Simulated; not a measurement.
**Two states of KCrO$_{2}$**

```yaml
crystal:
  lattice:
    - [1.51697, 0.87583, 5.94390]
    - [-1.51697, 0.87583, 5.94390]
    - [0.00000, -3.50331, 11.88779]
  atoms:
    - { symbol: K, position: [0.00000, 0.00000, 0.00000] }
    - { symbol: K, position: [0.00000, 0.00000, 0.50000] }
    - { symbol: O, position: [0.22410, 0.22410, 0.11205] }
    - { symbol: O, position: [0.22410, 0.22410, 0.61205] }
    - { symbol: O, position: [0.77590, 0.77590, 0.38795] }
    - { symbol: O, position: [0.77590, 0.77590, 0.88795] }
    - { symbol: Cr, position: [0.50000, 0.50000, 0.25000] }
    - { symbol: Cr, position: [0.50000, 0.50000, 0.75000] }
```

Method: r2SCAN; PAW, plane waves to 500 eV, 7×7×4 Γ-centred mesh, tetrahedron occupations, atoms fixed.

State A: Cr7 up, Cr8 up (collinear spin). State B: Cr7 down, Cr8 up (collinear spin).

**Question.** Which state is lower, and how do they differ?

**Answer.** State B is lower by 3.2 meV an atom at zero smearing.

```tsv
state	free energy (meV/atom)	largest moment in a small sphere (μB)	net moment (μB/cell)	gap on mesh (eV)	pressure (GPa)	largest force (eV/Å)
A	3.2	2.48	6.00	2.27	1.5	0.16
B	0.0	2.44	0.00	2.79	1.0	0.07
```

Origin: a database entry at a rescaled volume. Caveats: empty levels are not fully converged; forces and stress under tetrahedra may miss the slope of the energy; an odd or shifted mesh can miss the band edges, so this level's true gap may be smaller.

Run times: of two timed runs behind this (inputs of 8 atoms), the shorter took 3 min of wall time and the longer 6.8 min, on one thread (processor not recorded). The program was a development build.
